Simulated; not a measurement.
**HBr: ab initio molecular dynamics**

Level of theory: DFT PBE+D3(BJ), scalar-relativistic, plane waves, PAW. Settings: plane waves to 420 eV, k-mesh 2×2×2 (shifted by 0.5, 0.5, 0.5 steps), Fermi–Dirac smearing 0.039 eV. The mesh is coarse. No spin polarisation.

16 atoms, starting at 1.01 times the perfect crystal's volume (space group Cmc2_1, the cell as given, not relaxed at this level); Langevin thermostat at 450 K (friction 0.02 fs⁻¹), fixed cell; 95 steps of 1 fs. The run is short and not equilibrated. The time step is on the long side.

First frame:

```yaml
crystal:
  lattice:
    - [0.00000, 5.45807, 5.63265]
    - [0.00000, 5.45807, -5.63265]
    - [-6.14033, -5.45807, 0.00000]
  atoms:
    - { symbol: H, position: [0.44800, 0.62700, 0.00000] }
    - { symbol: H, position: [0.44800, 0.62700, 0.50000] }
    - { symbol: H, position: [0.94800, 0.12700, 0.00000] }
    - { symbol: H, position: [0.94800, 0.12700, 0.50000] }
    - { symbol: H, position: [0.62300, 0.30200, 0.00000] }
    - { symbol: H, position: [0.62300, 0.30200, 0.50000] }
    - { symbol: H, position: [0.12300, 0.80200, 0.00000] }
    - { symbol: H, position: [0.12300, 0.80200, 0.50000] }
    - { symbol: Br, position: [0.12500, 0.12500, 0.00000] }
    - { symbol: Br, position: [0.12500, 0.12500, 0.50000] }
    - { symbol: Br, position: [0.62500, 0.62500, 0.00000] }
    - { symbol: Br, position: [0.62500, 0.62500, 0.50000] }
    - { symbol: Br, position: [0.62500, 0.12500, 0.00000] }
    - { symbol: Br, position: [0.62500, 0.12500, 0.50000] }
    - { symbol: Br, position: [0.12500, 0.62500, 0.00000] }
    - { symbol: Br, position: [0.12500, 0.62500, 0.50000] }
```

```
Mean temperature over the second half                                                                                                                                                                                                                      : 350 K
Mean pressure over the second half (kinetic part included)                                                                                                                                                                                                 : 0.1 GPa
Mean potential energy above the perfect crystal (as given, at volume ratio 1; besides heat the difference comes from the crystal's own forces of up to 1.71 eV/Å and pressure of 2.6 GPa; its own run had another smearing, without effect beside its gap) : 11 meV/atom
Mean-square drift of Br from first to last step (mean shift of all atoms removed)                                                                                                                                                                          : 0.08 Å²
Mean-square drift of H from first to last step (mean shift of all atoms removed)                                                                                                                                                                           : 0.54 Å²
```

Pair distribution functions g(r), second half of the run, up to half the cell's height:

```tsv
r (Å)	Br-H	H-H
1.25	0.0	0.0
1.35	2.1	0.0
1.45	13.5	0.0
1.55	2.2	0.0
1.65	0.0	0.0
1.75	0.0	0.0
1.85	0.0	0.0
1.95	0.0	0.0
2.05	0.0	0.0
2.15	0.0	0.0
2.25	0.0	0.1
2.35	0.5	0.4
2.45	1.0	0.3
2.55	1.0	1.1
2.65	1.7	0.5
2.75	1.0	0.6
2.85	0.6	1.3
2.95	0.4	2.5
```

Along the run (potential energy from its first value; pressure with the kinetic part):

```
t (fs) T (K)  ΔE_pot (meV/atom) P (GPa)
   0.0    422                0.0      2.5
   3.0    510              -11.8      0.7
   6.0    481               -5.8     -2.0
   9.0    434                3.7     -2.1
  12.0    516               -6.6     -0.1
  15.0    439                2.2      1.8
  18.0    446               -1.5      0.6
  21.0    324                5.0     -1.5
  24.0    301                7.4     -1.6
  27.0    256                3.0      0.3
  30.0    255                3.1      1.4
  33.0    230                4.5      0.2
  36.0    252                4.7     -1.1
  39.0    238               10.2     -1.0
  42.0    275                5.7      0.1
  45.0    385                1.7      0.6
  48.0    392                4.7      0.2
  51.0    372                5.1     -0.1
  54.0    339                9.9     -0.1
  57.0    335               11.4      0.0
  60.0    344               12.0      0.0
  63.0    358                8.5     -0.1
  66.0    351                9.7     -0.1
  69.0    423                9.0      0.6
  72.0    390               13.3      0.9
  75.0    403               12.6      0.1
  78.0    375               19.1     -0.5
  81.0    354               16.2     -0.2
  84.0    357               20.5      0.6
  87.0    315               23.7      0.6
  90.0    279               23.2     -0.1
  93.0    298               19.8      0.0
```

Wall-clock times with 16 atoms in the input: PBE+D3(BJ) single point, 1.3 s; PBE+D3(BJ) dynamics run, 2.1 min. They ran on 4 threads (processor not recorded). Launch command: `dft run input.yaml --threads 4 --pin off --max-ram 5120MiB --backend cpu --events-out ev --progress --plain --runs-dir out`. The times give a sense of scale, and aren't a controlled comparison. The program was a development build.
